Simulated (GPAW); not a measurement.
## Te2Pd (Merenskyite): band structure with BLYP

Te2Pd (Merenskyite):

```xyz
3
Lattice="4.0365 0.0000 0.0000 -2.0183 3.4957 0.0000 0.0000 0.0000 5.1262" Properties=species:S:1:pos:R:3 pbc="T T T"
Te    2.0183    1.1652    3.8446
Te    0.0000    2.3305    1.2815
Pd    0.0000    0.0000    0.0000
```

- Program: GPAW 26.7.0
- Task: band structure
- Functional: BLYP
- Potentials or basis: PAW data sets generated in the run's folder for this functional
- Cutoff: 600 eV
- Basis: pw
- k mesh: 8 × 8 × 5
- Occupations: fermi-dirac, width 0.05 eV
- Spin: no spin polarisation
- Eigensolver: davidson
- Maxiter: 150
- Band path: GMKGALHA,LM,KH
- Band points: 100

```yaml
Pressure: 12.4 GPa
Largest_force: 1.195 eV/Å
Band_gap_along_the_path: none (metal or under the smearing width)
```

Forces on the atoms (eV/Å):
```
Te   0.000  0.000 -1.195
Te   0.000  0.000  1.195
Pd   0.000  0.000  0.000
```

Stress tensor (GPa, compression positive):
```
12.88  0.00  0.00
 0.00 12.88  0.00
 0.00  0.00 11.49
```

Levels at the corners of the path, in eV from the Fermi level:
| point | band 10 | band 11 | band 12 | band 13 | band 14 | band 15 | band 16 | band 17 | band 18 | band 19 |
| --- | --- | --- | --- | --- | --- | --- | --- | --- | --- | --- |
| Γ | -3.71 | -2.45 | -0.26 | -0.26 | 0.79 | 0.79 | 1.67 | 3.25 | 5.32 | 6.46 |
| M | -3.46 | -3.44 | -3.24 | -2.96 | -2.54 | 0.13 | 2.29 | 3.93 | 6.08 | 6.43 |
| K | -4.18 | -3.59 | -1.89 | -1.89 | -1.63 | -0.36 | -0.36 | 4.05 | 6.84 | 7.87 |
| Γ | -3.71 | -2.45 | -0.26 | -0.26 | 0.79 | 0.79 | 1.67 | 3.25 | 5.32 | 6.46 |
| A | -3.73 | -1.94 | -0.93 | -0.92 | -0.92 | 1.79 | 1.79 | 4.77 | 5.53 | 5.53 |
| L | -3.56 | -3.44 | -3.09 | -2.28 | -0.38 | 0.37 | 1.20 | 4.99 | 5.22 | 7.19 |
| H | -3.94 | -3.65 | -3.47 | -2.77 | -2.77 | 2.34 | 2.34 | 7.15 | 7.44 | 7.44 |
| A | -3.73 | -1.94 | -0.93 | -0.92 | -0.92 | 1.79 | 1.79 | 4.77 | 5.53 | 5.53 |
| L | -3.56 | -3.44 | -3.09 | -2.28 | -0.38 | 0.37 | 1.20 | 4.99 | 5.22 | 7.19 |
| M | -3.46 | -3.44 | -3.24 | -2.96 | -2.54 | 0.13 | 2.29 | 3.93 | 6.08 | 6.43 |
| K | -4.18 | -3.59 | -1.89 | -1.89 | -1.63 | -0.36 | -0.36 | 4.05 | 6.84 | 7.87 |
| H | -3.94 | -3.65 | -3.47 | -2.77 | -2.77 | 2.34 | 2.34 | 7.15 | 7.44 | 7.44 |

It took 3.8 min on 1 thread of Arm Neoverse V1, on a shared host, peak memory 0.44 GiB.

Caveat: spin-orbit coupling is left out, which moves the levels of the heavy elements; the cell's inner coordinates are idealised or old, which leaves forces on the atoms.
